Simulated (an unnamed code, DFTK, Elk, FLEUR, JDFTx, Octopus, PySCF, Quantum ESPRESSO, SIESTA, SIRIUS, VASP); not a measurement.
GaP: 12 runs at one level of theory

```
Ga P
1.0
     0.00000    2.72525    2.72525
     2.72525    0.00000    2.72525
     2.72525    2.72525    0.00000
Ga P
1 1
Direct
  0.00000 0.00000 0.00000
  0.75000 0.75000 0.75000
```

Alike in all runs: functional PBEsol; k mesh 8 × 8 × 8; occupations fermi-dirac, width 0.05 eV; no spin polarisation; no spin-orbit coupling. Pressure is positive in compression and, in plane waves, holds the error of the finite cutoff.

```tsv
program and potentials	plane-wave cutoff (eV)	notes	band gap (eV)	pressure (GPa)
DFTK, PseudoDojo SR PBEsol 0.4.1 standard (PBEsol)	1088	9 valence electrons an atom on average	1.52	-0.52
Elk, all-electron APW+lo, large basis	-	-	1.52	-
SIRIUS, PseudoDojo 0.4.1 PBEsol standard (scalar relativistic)	1102	9 valence electrons an atom on average	1.52	-0.51
JDFTx, PseudoDojo-SR-PBEsol-0.4.1-standard with smoothed tails	1088	9 valence electrons an atom on average	1.52	-0.52
Quantum ESPRESSO, GBRV 1.5 PBEsol	762	12 valence electrons an atom on average	1.52	-0.56
VASP, PBE PAW files Ga_d, P, 520 eV	520	potentials made for PBE; 9 valence electrons an atom on average	1.52	-0.61
PySCF, DZVP-MOLOPT-SR/GTH-PBE (potentials made for PBE)	-	atomic basis; potentials made for PBE; 9 valence electrons an atom on average	1.51	-
FLEUR, all-electron, FLAPW	-	-	1.52	-
Octopus, pseudodojo_pbesol (PseudoDojo 0.4, PBEsol)	-	9 valence electrons an atom on average	1.52	-
unnamed code, all-electron LAPW, scalar-relativistic	-	-	?	?
SIRIUS, all-electron FP-LAPW, apw+lo standard	-	-	1.52	-
SIESTA, files PseudoDojo sr-pbesol-0.4.1-standard, DZP (energy shift 0.003 Ry; two zetas on semicore shells)	-	atomic basis; 9 valence electrons an atom on average	1.52	0.17
```

**Question.** Estimate from the other rows what the run with the unnamed code, all-electron LAPW, scalar-relativistic gave.

**Answer.** Band gap 1.52 eV; pressure -0.57 GPa. The other rows, which needn't bracket it: band gap 1.51 to 1.52; pressure -0.61 to 0.17.

Cost (inputs of 2 atoms): PBEsol single point in the unnamed code, 10 s on one thread. Time covers all that its run computed. The hosts were shared, and the unnamed code was a development build. Quantum ESPRESSO was version 7.5.
